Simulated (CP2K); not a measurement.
Crystal: In2Pt (Damiaoite).

```
Pt In
1.0
     4.50003    0.00000    0.00000
     2.25001    3.89714    0.00000
     2.25001    1.29905    3.67426
Pt In
1 2
Direct
  0.00000 0.00000 0.00000
  0.75000 0.75000 0.75000
  0.25000 0.25000 0.25000
```

Base run:

```yaml
Program: CP2K 2026.2
Functional: PBE
Potentials_or_basis: POTENTIAL_UZH Pt GTH-PBE-q18, In GTH-PBE-q13; TZVP-MOLOPT-PBE-GTH basis
Density_cutoff: 6123 eV
k_mesh: 7 × 7 × 7
Occupations: gaussian, width 0.05 eV
Spin: no spin polarisation
```

Its results: band gap on the k mesh none (metal or under the smearing width); pressure 6.4 GPa.

**Question.** The run is repeated on the same cell with these changes: functional from PBE to PBEsol; ngrids from 4 to 5. What comes out?

**Answer.** Band gap on the k mesh none (metal or under the smearing width); pressure 1.6 GPa.

Caveats: the basis of atomic orbitals isn't converged, which shifts pressures, moduli and gaps; the potentials were made for another functional, which shifts forces and pressure (some runs).

Wall-clock times with 3 atoms in the input: PBE single point, 2 min; PBEsol single point, 2.2 min. They ran on one thread of Arm Neoverse V2. Launch command: `OMP_NUM_THREADS=1 cp2k.psmp -i in2pt_scf.inp -o in2pt_scf.out`. Each time covers all that its run computed. The hosts were shared with other jobs.
